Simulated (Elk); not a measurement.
# MgS: equation of state with LDA

Crystal: MgS.

```
S Mg
1.0
     0.00000    2.83312    2.83312
     2.83312    0.00000    2.83312
     2.83312    2.83312    0.00000
S Mg
1 1
Direct
  0.25000 0.25000 0.25000
  0.00000 0.00000 0.00000
```

The cell comes from a database or a generator and needn't be the stable form of this composition.

```json
{"Program": "Elk 11.2.3 (patched build)", "Task": "equation of state", "Functional": "LDA", "Potentials or basis": "APW+lo converged", "rgkmax": "10", "k mesh": "8 × 8 × 8", "Occupations": "fermi-dirac, width 0.05 eV", "Spin": "no spin polarisation"}
```

```json
{
 "Equilibrium volume": "21.89 Å³/atom",
 "Bulk modulus": "62 GPa",
 "Pressure derivative of the bulk modulus": "4.1"
}
```

Energy against volume, from the lowest point:
```tsv
volume (Å³/atom)	energy (meV/atom)
21.376	2.39
21.831	0.00
22.285	1.29
22.740	5.89
23.195	13.47
23.650	23.74
24.105	36.43
```

All runs of the series together: 13 min on 2 threads of Intel(R) Xeon(R) Platinum 8488C (Sapphire Rapids), on a shared host.
